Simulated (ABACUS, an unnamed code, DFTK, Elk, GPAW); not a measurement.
SrO: energy against volume and a worked fit

It takes space group Fm-3m (No. 225, cubic). The conventional cell has a = 5.133 Å, b = 5.133 Å, c = 5.133 Å, α = 90.00°, β = 90.00°, γ = 90.00°. Sr (site symmetry m-3m) is surrounded by 6 O at 2.57 Å. Around O (site symmetry m-3m) lie 6 Sr at 2.57 Å.

The cell was scaled at fixed shape and fractions and run with DFTK, PseudoDojo SR PBE 0.4.1 standard (PBE), cutoff 1143 eV; PBE, k mesh 9 × 9 × 9 on the cell of 2 atoms, fermi-dirac occupations of 0.05 eV, no spin polarisation, no spin-orbit coupling. Energies are those that the program minimises, any entropy of the smearing included.

```tsv
V (Å³/atom)	energy over the lowest row (meV/atom)
15.8873	46.09
16.2253	?
16.5634	14.18
16.9014	5.43
17.2394	0.84
17.5774	0.00
17.9155	2.52
```

Q: Fit the third-order Birch-Murnaghan form, give V0, B0 and B′, and predict the energy left open.

A: With y = (V0/V)^(2/3), E = E0 + (9 V0 B0/16) [(y - 1)³ B′ + (y - 1)² (6 - 4y)]. Least squares through the rows shown give V0 = 17.4885 Å³/atom, E0 = -0.12 meV, B0 = 84.85 GPa (1 eV/Å³ = 160.218 GPa) and B′ = 4.45, with a largest miss of 0.00 meV. At V = 16.2253 the form with these constants gives 27.56 meV; the run gave 27.55 meV an atom. Other set-ups at this level, from all their volumes (Å³/atom, GPa): ABACUS, PseudoDojo NC SR 0.4.1 PBE standard, plane waves: V0 17.488, B0 84.79; the unnamed code, unnamed-code PAW (earlier soft set): V0 17.527, B0 84.7; Elk, all-electron APW+lo, large basis: V0 17.523, B0 84.36; GPAW, GPAW PAW data sets (gpaw-data 1.2.1): V0 17.631, B0 84.27. Measured volume: 17.18 Å³/atom at 298.15 K (a printed reference work), so the fit lies +1.8 % from it. The runs are for a static lattice.

Wall-clock times with 2 atoms in the input: PBE equation of state in the unnamed code, 6.3 s on one thread. Time covers all that its run computed. The hosts were shared, so the times are rough. The unnamed code was a development build.
